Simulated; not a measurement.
LiCu2P2:

```
Cu P Li
1.0
    -1.94350    1.94350    4.77500
     1.94350   -1.94350    4.77500
     1.94350    1.94350   -4.77500
Cu P Li
2 2 1
Direct
  0.25000 0.75000 0.50000
  0.75000 0.25000 0.50000
  0.61200 0.61200 0.00000
  0.38800 0.38800 0.00000
  0.00000 0.00000 0.00000
```

Base run:

| Item | Value |
| --- | --- |
| Program | unnamed code |
| Functional | r2SCAN |
| Potentials or basis | built-in PAW |
| Cutoff | 500 eV |
| Density cutoff | 2000 eV |
| k mesh | 10 × 10 × 10 |
| Occupations | fermi-dirac, width 0.05 eV |
| Spin | no spin polarisation |

Its results: band gap on the k mesh none (metal or under the smearing width); pressure -2.1 GPa; largest force 0.290 eV/Å.

The run is repeated on the same cell with these changes: hubbard terms from none to Cu d U = 2 eV; hubbard projectors from none to ortho-atomic (the default). What comes out?

Band gap on the k mesh none (metal or under the smearing width); pressure -1.5 GPa; largest force 0.068 eV/Å.

Caveats: the PAW data sets come from PBE, with cores solved anew for the run's functional, which leaves a small shift of forces and pressure; U without spin polarisation on a metal has little footing (some runs); the U is typed as a test and isn't derived for this compound (some runs).

Not every run made on this cell is shown here.

Wall time of the runs with 5 atoms in the input: r2SCAN band structure, 18 s; r2SCAN+U band structure, 19 s. They ran on 2 threads of Intel Xeon 6975P-C (Granite Rapids). Launch command: `dft run input.yaml --threads 2 --pin off --max-ram 5632MiB --backend cpu --events-out ev --progress --plain --runs-dir out`. Each time covers all that its run computed. The hosts were shared with other jobs. The program was a development build.
